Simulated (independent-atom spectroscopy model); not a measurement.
Microprobe k-ratios of CdPtF₆

Material: CdPtF₆, density 6.33 g/cm³ (from a cell in the Crystallography Open Database). k-ratios are calculated against notional pure-element standards by Monte Carlo with 8000 tracks; absorption is included, secondary fluorescence is not, and H to Be give no line. Absorption of lines under 1 keV comes from tables that are poor there, so their k-ratios are uncertain by tens of per cent; lines near an edge of the matrix are ill-defined too.

Input settings:

```yaml
task: "epma"
elements: ["Cd", "Pt", "F"]
counts: [1, 1, 6]
density: 6.33   # g/cm^3
beam_energy: 25.0   # keV
take_off_angle: 40   # deg
```

Beam 25 keV at normal incidence, take-off angle 40°.

```tsv
line	mass share (%)	k-ratio	k / mass fraction	escaping fraction	mean depth (nm)
Cd Lα	26.7	0.189	0.71	0.56	630
Pt Mα	46.3	0.395	0.85	0.55	660
F Kα	27.0	0.0663	0.25	0.10	710
```

Run: 0.95 s of CPU time on 1 thread of Intel(R) Xeon(R) Processor @ 2.60GHz (shared host), peak memory 0.87 GiB. The time includes the standards where they had not yet been cached.
